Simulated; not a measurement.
## YS: strain energy, fitted

YS, Fm-3m, a = 5.460 Å. The structure is a COD entry; whether it is the stable form wasn't checked. The program: PBEsol, PAW, 420 eV, Γ-centred 14×14×10 mesh on 4 atoms, Gaussian smearing 0.10 eV; no spin polarisation. Series: biaxial strain in the a-b plane, c and atoms relaxed; x is the strain in per cent. The axes a, b, c are those of the computed cell (3.861, 3.861, 5.460 Å), along [1 1 0], [-1 1 0], [0 0 1] of the cell named above. y is the free energy over the unstrained cell, V0 = 20.350 Å³/atom.

| x (%) | y (meV/atom) |
| --- | --- |
| -4.5 | ? |
| -3.0 | 35.67 |
| -1.5 | 8.49 |
| 0.0 | 0.00 |
| 1.5 | 7.24 |
| 3.0 | 27.91 |
| 4.5 | 59.91 |

Task: Fit y = c2 x² + c3 x³ to the other rows, turn c2 into a modulus, and predict the missing energy.

Result: Least squares on the rows shown. y = 3.5507 x² − 0.13353 x³. In eV per unit strain² c2 is 35.51; M is the biaxial modulus (E = M V0 ε²): 35.51 × 160.2 / (20.350) = 280 GPa. At x = -4.5 the fit asked for gives 84.07 meV/atom. The run gave 85.04 meV/atom, so the fit is 0.97 meV/atom too low, 1.1 % of the span of the series, against an rms of 0.26 meV/atom on the fitted rows. The row lies outside the fitted range. With a term in x⁴ added, a fit to the same known rows predicts 86.19 meV/atom, which misses by about as much or more on the other side: the known rows don't fix the higher terms.

Cost: 7 runs of about 13 core-minutes in all, on Arm Neoverse V1 (shared hosts).